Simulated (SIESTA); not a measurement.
CrN:

```
Cr N
1.0
     0.00000    2.19986    2.19986
     2.19986    0.00000    2.19986
     2.19986    2.19986    0.00000
Cr N
1 1
Direct
  0.75000 0.75000 0.75000
  0.00000 0.00000 0.00000
```

The cell comes from a database or a generator and needn't be the stable form of this composition.

Base run:

```yaml
Program: SIESTA 5.4.2
Functional: LDA
Potentials_or_basis: PseudoDojo 0.4 standard (LDA files)
Basis: DZP (energy shift 0.003 Ry; two zetas on semicore shells)
Grid_cutoff: 800 Ry
Energy_shift: 0.003 Ry
k_mesh: 7 × 7 × 7
Occupations: fermi-dirac, width 0.05 eV
Spin: collinear spin, ferromagnetic start
Starting_moments: "[3.0, 0.0] μB"
```

Its results: band gap on the k mesh none (metal or under the smearing width); pressure -15.5 GPa; net moment 1.78 μB per cell; site moments Cr +1.93; N -0.15 μB.

Problem. The run is repeated on the same cell with these changes: functional from LDA to PBEsol; potentials or basis from PseudoDojo 0.4 standard (LDA files) to PseudoDojo 0.4 standard (PBEsol files). What comes out?

Solution. Band gap on the k mesh none (metal or under the smearing width); pressure -7.9 GPa; net moment 1.92 μB per cell; site moments Cr +2.07; N -0.15 μB.

Caveats: the basis of atomic orbitals isn't converged, which shifts pressures, moduli and gaps; a cell with one magnetic atom can't hold antiferromagnetic order, which such compounds often take.

Not every run made on this cell is shown here.

Wall times with 2 atoms in the input: PBEsol band structure, 2.2 min; LDA band structure, 2.2 min. They ran on one thread of Arm Neoverse V1. Launch command of the longer: `siesta < CrN.fdf > CrN.out 2>&1`. This isn't a like-for-like benchmark. The hosts were shared, so the times are rough.
